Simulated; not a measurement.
HfW2:

```
CELL_PARAMETERS angstrom
0.00000 2.37353 6.90096
1.61820 0.00000 6.90096
1.61820 2.37353 0.00000
ATOMIC_POSITIONS crystal
W 0.67328 0.67328 0.32672
W 0.32672 0.32672 0.67328
Hf 0.00000 0.00000 0.00000
```

The cell comes from a database or a generator and needn't be the stable form of this composition.

- Program: an electronic-structure code
- Task: relaxation of cell and atoms
- Functional: revPBE
- Potentials or basis: built-in PAW
- Cutoff: 420 eV (not typed: the program's choice for these potentials)
- k mesh: 10 × 10 × 10
- Occupations: fermi-dirac, width 0.05 eV
- Spin: no spin polarisation

At the start: volume 17.67 Å³/atom.

Q: Where does the relaxation end?

A: It ends after 6 steps and the volume is 17.88 Å³/atom (+1.2 %); space group Fmmm (No. 69, to 0.05 Å).

Step by step:
```tsv
step	energy change (eV)	largest force (eV/Å)	volume (Å³)
1	0.0000	0.0761	53.01
2	-0.0069	0.0263	53.67
3	-0.0070	0.0115	53.64
4	-0.0070	0.0085	53.63
5	-0.0070	0.0002	53.63
6	-0.0073	0.0002	53.63
```

Final structure:
```cif
data_structure
_symmetry_space_group_name_H-M 'P 1'
_symmetry_Int_Tables_number 1
_cell_length_a 7.3183
_cell_length_b 7.1142
_cell_length_c 2.8787
_cell_angle_alpha 82.507
_cell_angle_beta 74.539
_cell_angle_gamma 22.954
_cell_volume 53.63
loop_
_atom_site_label
_atom_site_type_symbol
_atom_site_fract_x
_atom_site_fract_y
_atom_site_fract_z
_atom_site_occupancy
W1 W 0.67368 0.67368 0.32632 1
W2 W 0.32632 0.32632 0.67368 1
Hf1 Hf 0.00000 0.00000 0.00000 1
```

Caveat: the plane-wave basis is chosen anew once the cell has moved, so the energies of steps on either side of that aren't comparable; the PAW data sets come from PBE, with cores solved anew for the run's functional, which leaves a small shift of forces and pressure.

Cost: the revPBE cell relaxation behind this (3 atoms in its input) took 48 s of wall time on 2 threads of Arm Neoverse V2, with a peak memory of 0.52 GiB. The command was `dft run input.yaml --threads 2 --pin off --max-ram 5632MiB --backend cpu --events-out ev --progress --plain --runs-dir out`. The host was shared, and the program was a development build.
